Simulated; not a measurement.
Runs of the program on MgAl2C2. Symmetry: P-3m1, No. 164, trigonal system. The conventional cell has a = 3.377 Å, b = 3.377 Å, c = 5.817 Å, α = 90.00°, β = 90.00°, γ = 120.00°. Around Al (site symmetry 3m) lie 4 C at 2.06 to 2.08 Å. Around Mg (site symmetry -3m) lie 6 C at 2.49 Å. C (site symmetry 3m) is surrounded by 4 Al at 2.06 to 2.08 Å.

```csv
task,level,cell,points for each segment of the path,target pressure (GPa),gap on the mesh (eV),pressure (GPa),largest force (eV/Å)
band structure,revPBE,as given,14,-,1.67,5.5,(a)
band structure,BLYP,as given,14,-,(b),(c),3.12
relaxation of cell and atoms,PBEsol,relaxed to 2 GPa,-,2,1.77,2.0,-
relaxation of cell and atoms,PBEsol,relaxed,-,-,1.77,0.0,-
band structure,LDA,as given,14,-,1.64,-3.6,2.99
```

Alike in all rows: potentials or basis built-in PAW; no spin polarisation; k mesh 7 × 7 × 4; cutoff (eV) 420; smearing fermi-dirac 0.05 eV.

Question: Fill in the values left out.

Answer: (a) 3.09; (b) 1.95; (c) 5.1.

Caveats: the PAW data sets come from PBE, with cores solved anew for the run's functional, which leaves a small shift of forces and pressure; forces of over 1 eV/Å show positions far from the minimum, so gaps and moduli don't describe the material at rest (some runs); the k mesh misses the band edges, so the gap on the mesh is wider than the one along the path (some runs); odd divisions of the mesh miss points on the zone boundary, where band edges often lie, so the gap on the mesh can be too wide (some runs); the plane-wave basis is chosen anew once the cell has moved, so the energies of steps on either side of that aren't comparable (some runs).

Runs at the PBE level aren't shown here.

Wall time of the runs with 5 atoms in the input: BLYP band structure, 3 s; LDA band structure, 3.9 s; revPBE band structure, 4 s; PBEsol cell relaxation (2 runs), 7.3 to 9.4 s each. They ran on 2 threads of Arm Neoverse V1. Launch command: `dft run input.yaml --threads 2 --pin off --max-ram 5632MiB --backend cpu --events-out ev --progress --plain --runs-dir out`. The times give a sense of scale, and aren't a controlled comparison. The hosts were shared with other jobs. The program was a development build.
